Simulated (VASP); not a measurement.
# SiS2 (I-42d) in VASP: further runs

The runs below take SiS2 through single point, with r2SCAN.

Everything below comes from runs of VASP 6.6.1. Logs are shortened: lines on timing, memory, paths and dates and some standing lists are left out, and cuts for length are marked.

## 1. The structure

Symmetry: I-42d, No. 122, tetragonal system. The conventional cell has a = 5.559 Å, b = 5.559 Å, c = 8.674 Å, α = 90.00°, β = 90.00°, γ = 90.00°. S (site symmetry 2) is surrounded by 2 Si at 2.14 Å. Around Si (site symmetry -4) lie 4 S at 2.14 Å.

The cell comes from a database or a generator and needn't be the stable form of this composition.

## 2. Single point, r2SCAN

Contents of INCAR:

```
SYSTEM = SiS2
PREC = Accurate ; ENCUT = 460
EDIFF = 1E-6 ; ISMEAR = 0
SIGMA = 0.05 ; LREAL = .FALSE.
LASPH = .FALSE. ; NELM = 100
ALGO = Normal ; ISIF = 2
LWAVE = .FALSE. ; LCHARG = .FALSE.
METAGGA = R2SCAN ; LMIXTAU = .TRUE.
ADDGRID = .FALSE.
```

Contents of KPOINTS:

```
Automatic mesh
0
G
  4 4 4
  0 0 0
```

Contents of POSCAR:

```
SiS2
1.0
   -2.7796146958      2.7796146958      4.3369798791
    2.7796146958     -2.7796146958      4.3369798791
    2.7796146958      2.7796146958     -4.3369798791
S Si
4 2
Direct
    0.6579888700      0.6250000000      0.5329888700
    0.3750000000      0.9079888700      0.0329888700
    0.8750000000      0.3420111300      0.9670111300
    0.0920111300      0.1250000000      0.4670111300
    0.0000000000      0.0000000000      0.0000000000
    0.7500000000      0.2500000000      0.5000000000
```

Potentials or basis: VASP PAW PBE potentials, release 64 (S, Si).

The run is started by

```
$ cat potpaw_PBE.64/S/POTCAR potpaw_PBE.64/Si/POTCAR > POTCAR
$ mpirun -np 1 vasp_std > vasp.out
```

OUTCAR:

```text
SYSTEM = SiS2
   PREC = Accurate
   ENCUT = 460
   EDIFF = 1E-6
   ISMEAR = 0
   LREAL = .FALSE.
   LASPH = .FALSE.
   NELM = 100
   ISIF = 2
   METAGGA = R2SCAN
     LASPH = .TRUE.)

 Found     13 irreducible k-points:

 Following reciprocal coordinates:
            Coordinates               Weight
  0.000000  0.000000  0.000000      1.000000
  0.250000  0.000000 -0.000000      8.000000
  0.500000  0.000000 -0.000000      4.000000
  0.250000  0.250000 -0.000000      8.000000
  0.500000  0.250000 -0.000000     16.000000
 -0.250000  0.250000  0.000000      4.000000
   k-points           NKPTS =     13   k-points in BZ     NKDIM =     13   number of bands    NBANDS=     20
   number of dos      NEDOS =    301   number of ions     NIONS =      6
   total plane-waves  NPLWV =  74088
   dimension x,y,z NGX =    42 NGY =   42 NGZ =   42
   dimension x,y,z NGXF=    84 NGYF=   84 NGZF=   84
   ions per type =               4   2
   NGX,Y,Z   is equivalent  to a cutoff of  11.93, 11.93, 11.93 a.u.
   NGXF,Y,Z  is equivalent  to a cutoff of  23.86, 23.86, 23.86 a.u.
 SYSTEM =  SiS2
   PREC   = accura    normal or accurate (medium, high low for compatibility)
   ISTART =      0    job   : 0-new  1-cont  2-samecut
   ICHARG =      2    charge: 1-file 2-atom 10-const
   ISPIN  =      1    spin polarized calculation?
   LNONCOLLINEAR =      F non collinear calculations
   LSORBIT =      F    spin-orbit coupling
   LASPH  =      F    aspherical Exc in radial PAW
   ENCUT  =  460.0 eV  33.81 Ry    5.81 a.u.  10.24 10.24 10.24*2*pi/ulx,y,z
   NELM   =    100;   NELMIN=  2; NELMDL= -5     # of ELM steps
   EDIFF  = 0.1E-05   stopping-criterion for ELM
   LREAL  =      F    real-space projection
   EDIFFG = 0.1E-04   stopping-criterion for IOM
   NSW    =      0    number of steps for IOM
   IBRION =     -1    ionic relax: 0-MD 1-quasi-New 2-CG
   NFREE  =      0    steps in history (QN), initial steepest desc. (CG)
   ISIF   =      2    stress and relaxation
   ISYM   =      2    0-nonsym 1-usesym 2-fastsym
   POTIM  = 0.5000    time-step for ionic-motion
   TEBEG  =    0.0;   TEEND  =   0.0 temperature during run
   PSTRESS=    0.0 pullay stress
   NELECT =      32.0000    total number of electrons
   NUPDOWN=      -1.0000    fix difference up-down
   EMIN   =  10.00;   EMAX   =-10.00  energy-range for DOS
   EFERMI =   0.00;   METHOD = LEGACY
   ISMEAR =     0;   SIGMA  =   0.05  broadening in eV -4-tet -1-fermi 0-gaus
   EFERMI_NEDOS =   21; number of points for ismear=-14 and -15
   IALGO  =     38    algorithm
   IMIX   =      4    mixing-type and parameters
     AMIX     =   0.40;   BMIX     =  1.00
     AMIX_MAG =   1.60;   BMIX_MAG =  1.00
  volume/ion in A,a.u.               =      22.34       150.75
  Fermi-wavevector in a.u.,A,eV,Ry     =   1.015592  1.919191 14.033419  1.031427
  Thomas-Fermi vector in A             =   2.148887
   LORBIT       =      0    0 simple, 1 ext, 2 COOP (PROOUT), +10 PAW based schemes
   METAGGA = R2SCAN    functional components
   LHFCALC =     F    Hartree Fock is set to
   AEXX    =    0.0000 exact exchange contribution
   IVDW    =     0    specifies the selected vdW correction
   LEPSILON=     F    determine dielectric tensor
   LRPA    =     F    only Hartree local field effects (RPA)
 non-spin polarized calculation
 Gauss-broadening in eV      SIGMA  =   0.05
  energy-cutoff  :      460.00
  volume of cell :      134.03
 maximum number of plane-waves:      3028
 NGX is ok and might be reduce to    42
   NGX = 21   NGY = 21   NGZ = 21

 number of electron      32.0000003 magnetization

 Free energy of the ion-electron system (eV)
  ---------------------------------------------------
  ext. energy  EPLUGINS =         0.00000000
  ---------------------------------------------------
  free energy    TOTEN  =       -54.06857000 eV

  energy without entropy =      -54.06857000  energy(sigma->0) =      -54.06857000

 E-fermi :   2.5389     XC(G=0):  -9.2564

 val. band max:        2.2659436526   @ k =  -0.2500   0.5000   0.2500
 cond. band min:       5.9659900717   @ k =   0.0000   0.0000   0.0000
 fundamental gap:      3.7000464191
 Fermi energy:         2.5389124822

 k-point     1 :       0.0000    0.0000    0.0000
  band No.  band energies     occupation
      1     -12.3915      2.00000
      2      -9.9506      2.00000
      3      -9.9506      2.00000
      4      -9.4364      2.00000
      5      -6.2422      2.00000
      6      -2.6176      2.00000
[... 12 lines left out ...]
     19       7.2629      0.00000
     20       8.5518      0.00000

 k-point     2 :       0.2500    0.0000   -0.0000
  band No.  band energies     occupation
      1     -12.1692      2.00000
      2     -10.2753      2.00000
      3      -9.9950      2.00000
      4      -9.6250      2.00000
      5      -5.8225      2.00000
      6      -3.0481      2.00000
[... 12 lines left out ...]
     19       7.5198      0.00000
     20       8.0811      0.00000

 k-point     3 :       0.5000    0.0000   -0.0000
  band No.  band energies     occupation
      1     -11.8162      2.00000
      2     -10.7825      2.00000
      3     -10.0154      2.00000
      4      -9.7474      2.00000
      5      -5.3984      2.00000
      6      -3.2707      2.00000
[... 12 lines left out ...]
     19       7.4454      0.00000
     20       7.8504      0.00000

 k-point     4 :       0.2500    0.2500   -0.0000
  band No.  band energies     occupation
      1     -11.8507      2.00000
      2     -10.6587      2.00000
      3     -10.0549      2.00000
      4      -9.8088      2.00000
      5      -5.3130      2.00000
      6      -3.5719      2.00000
[... 12 lines left out ...]
     19       7.4338      0.00000
     20       7.7570      0.00000

 k-point     5 :       0.5000    0.2500   -0.0000
  band No.  band energies     occupation
      1     -11.6751      2.00000
      2     -10.8861      2.00000
      3     -10.0524      2.00000
      4      -9.8270      2.00000
      5      -5.1445      2.00000
      6      -3.9043      2.00000
[... 12 lines left out ...]
     19       7.4441      0.00000
     20       7.7808      0.00000

 k-point     6 :      -0.2500    0.2500    0.0000
  band No.  band energies     occupation
      1     -12.0807      2.00000
      2     -10.4086      2.00000
      3     -10.0131      2.00000
      4      -9.6304      2.00000
      5      -5.7212      2.00000
      6      -3.5379      2.00000
[... 12 lines left out ...]
     19       7.7651      0.00000
     20       8.2509      0.00000

 [... further k-points ...]
[... 5 lines left out ...]
  --------------------------------------------------------------------------------------
  -------------------------------------------------------------------------------------
  Total       -0.0445158     -0.0445158     -0.0009144      0.0000000     -0.0000000      0.0000000
  in kB       -0.5321182     -0.5321182     -0.0109305      0.0000000     -0.0000000      0.0000000
  external PRESSURE =      -0.3583890 kB  Pullay stress =       0.0000000 kB

 VOLUME and BASIS-vectors are now :
 -----------------------------------------------------------------------------
  energy-cutoff  :      460.00
  volume of cell :      134.03
      direct lattice vectors                 reciprocal lattice vectors
    -2.779614696  2.779614696  4.336979879     0.000000000  0.179881046  0.115287600
     2.779614696 -2.779614696  4.336979879     0.179881046  0.000000000  0.115287600
     2.779614696  2.779614696 -4.336979879     0.179881046  0.179881046  0.000000000

 POSITION                                       TOTAL-FORCE (eV/Angst)
 -----------------------------------------------------------------------------------
      1.38981      1.57320      3.25273         0.000000     -0.005125      0.000000
      1.57320     -1.38981      5.42122        -0.005125      0.000000      0.000000
      1.20641      4.16942      1.08424         0.005125      0.000000      0.000000
      1.38981      1.20641     -1.08424         0.000000      0.005125      0.000000
      0.00000      0.00000      0.00000         0.000000      0.000000      0.000000
     -0.00000      2.77961      2.16849         0.000000      0.000000      0.000000
 -----------------------------------------------------------------------------------
    total drift:                               -0.000011     -0.000011     -0.000003

  FREE ENERGIE OF THE ION-ELECTRON SYSTEM (eV)
  ---------------------------------------------------
  free  energy   TOTEN  =       -54.0685700026 eV

  energy  without entropy=      -54.0685700026  energy(sigma->0) =      -54.06857000
```

Run time: 83 s. Hardware: 1 thread of Intel Xeon 6975P-C (Granite Rapids), shared host; peak memory 0.28 GiB.

These settings aren't checked as converged: the numbers below hold their error.

Results:

```
Free energy            : -54.0686 eV
Pressure               : 0.0 GPa
Largest force          : 0.005 eV/Å
Band gap on the k mesh : 3.70 eV, indirect (least direct gap 3.72 eV)
```

Caveat: the PAW data sets were made with another functional, which shifts forces and pressure a little.

## 3. Single point, r2SCAN

INCAR is that of step 2.

KPOINTS is that of step 2.

Contents of POSCAR:

```
SiS2
1.0
   -2.7796146958      2.7796146958      4.3369798791
    2.7796146958     -2.7796146958      4.3369798791
    2.7796146958      2.7796146958     -4.3369798791
S Si
4 2
Direct
    0.6525810000      0.6317180000      0.5363740000
    0.3806210000      0.9097170000      0.0530570000
    0.8524550000      0.3049460000      0.9274980000
    0.0943080000      0.1160910000      0.4721760000
   -0.0045980000      0.0174430000      0.0215570000
    0.7224980000      0.2493950000      0.4768160000
```

Potentials or basis: VASP PAW PBE potentials, release 64 (S, Si).

The run is started by

```
$ cat potpaw_PBE.64/S/POTCAR potpaw_PBE.64/Si/POTCAR > POTCAR
$ mpirun -np 1 vasp_std > vasp.out
```

It took 3.7 min on 1 thread of Intel Xeon 6975P-C (Granite Rapids), shared host; peak memory 0.29 GiB.

These settings aren't checked as converged: the numbers below hold their error.

Results:

```
Free energy            : -53.5632 eV
Pressure               : 2.5 GPa
Largest force          : 2.327 eV/Å
Band gap on the k mesh : 3.61 eV, indirect (least direct gap 3.63 eV)
```

Caveat: the PAW data sets were made with another functional, which shifts forces and pressure a little.

## 4. The reference run

An earlier run on the cell as given: functional PBE; potentials or basis VASP PAW PBE potentials, release 64 (S, Si); cutoff 520 eV; k mesh 7 × 7 × 7; occupations fermi-dirac, width 0.05 eV; no spin polarisation.

* Pressure: 1.9 GPa
* Largest force: 0.214 eV/Å
* Band gap on the k mesh: 3.26 eV, indirect (least direct gap 3.36 eV)
